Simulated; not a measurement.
**TaN: the effect of functional**

Crystal: TaN.

```
CELL_PARAMETERS angstrom
0.00000 2.24042 2.24042
2.24042 0.00000 2.24042
2.24042 2.24042 0.00000
ATOMIC_POSITIONS crystal
Ta 0.50000 0.50000 0.50000
N 0.00000 0.00000 0.00000
```

The cell comes from a database or a generator and needn't be the stable form of this composition.

The cell isn't the ideal one: volume scaled by 1.04.

Alike in all runs:

| Property | Result |
| --- | --- |
| Program | unnamed code |
| Task | single point |
| Potentials or basis | all-electron LAPW, scalar-relativistic |
| Cutoff | 345 eV (chosen from the basis error) |
| Basis error allowed | 0.001 eV/atom |
| k mesh | 10 × 10 × 10 |
| Occupations | fermi-dirac, width 0.05 eV |
| Spin | no spin polarisation |

```csv
functional,pressure (GPa)
LDA,-27.7
PBEsol,?
r2SCAN,-17.6
```

Problem. What does the run with functional PBEsol give?

Solution. Pressure -21.6 GPa.

Wall time of the runs with 2 atoms in the input: LDA single point, 14 s; PBEsol single point, 14 s; r2SCAN single point, 16 s. They ran on one thread of Arm Neoverse V1. The times give a sense of scale, and aren't a controlled comparison. The hosts were shared, and the program was a development build.
